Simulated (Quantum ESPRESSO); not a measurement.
GaN in Quantum ESPRESSO: the effect of exact exchange

GaN:

```
Ga N
1.0
     0.00000    2.25350    2.25350
     2.25350    0.00000    2.25350
     2.25350    2.25350    0.00000
Ga N
1 1
Direct
  0.00000 0.00000 0.00000
  0.25000 0.25000 0.25000
```

The cell is a database's computed one.

Alike in all runs:

| Quantity | Value |
| --- | --- |
| Program | Quantum ESPRESSO 7.5 |
| Task | single point |
| Functional | PBE0 |
| Potentials or basis | SG15 PBE 1.2 |
| Cutoff | 1197 eV |
| Density cutoff | 4789 eV |
| k mesh | 4 × 4 × 4 |
| Occupations | fixed |
| Spin | no spin polarisation |

Question: One run gave: gap on the mesh 4.30 eV. Which exact exchange did it use?
A. 0.5
B. 0.35
C. 0.15
D. 0.25
E. 0.1

Answer: B.

| exact exchange | gap on the mesh (eV) |
| --- | --- |
| 0.05 | 2.11 |
| 0.1 | 2.46 |
| 0.15 | 2.82 |
| 0.25 | 3.55 |
| 0.35 | 4.30 |
| 0.5 | 5.44 |

Caveats: all runs use coarse meshes.

Run times: 5 timed runs behind this (PBE0 single point; inputs of 2 atoms) took 53 s to 1.7 min of wall time each (median 66 s), on 2 MPI ranks of Arm Neoverse V2. Launch command of the longest: `OMP_NUM_THREADS=1 mpirun -n 2 pw.x -nk 2 -in pw.in > pw.out`. The hosts were shared with other jobs.
